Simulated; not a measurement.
The calculation used an electronic-structure code, DFT PBE, scalar-relativistic, plane waves, PAW. Settings: cutoff 420 eV, Γ-centred meshes no coarser than 0.19 Å⁻¹ for metals and 0.3 Å⁻¹ for insulators (2π included), Gaussian smearing.

Temperature and zero-point effects are left out. Larger cells and other orderings weren't all tried, so the list isn't exhaustive. The k mesh leaves about 4 meV/atom of noise in metals. Spin–orbit coupling is left out. No run is spin-polarised.

4 distinct structures were compared, and only named types are asked about.

(1) Which is lower for ScBi, the CuAu (L1_0) or the rock salt structure, and by how much?

(2) Which is lower for ScBi, the caesium chloride or the rock salt structure, and by how much?

Results:

(1) The rock salt structure, by 254 meV/atom. It takes 27.4 Å³/atom against 25.7.

(2) The rock salt structure, by 259 meV/atom. It takes 27.4 Å³/atom against 25.8.

Time and hardware: 10 of the runs behind this (PBE cell relaxation) took 3 s to 2.9 min of wall time each (median 34 s), on 1 to 4 threads of various AMD EPYC, Arm Neoverse and Intel Xeon processors (where recorded). Some shared hosts; development build.
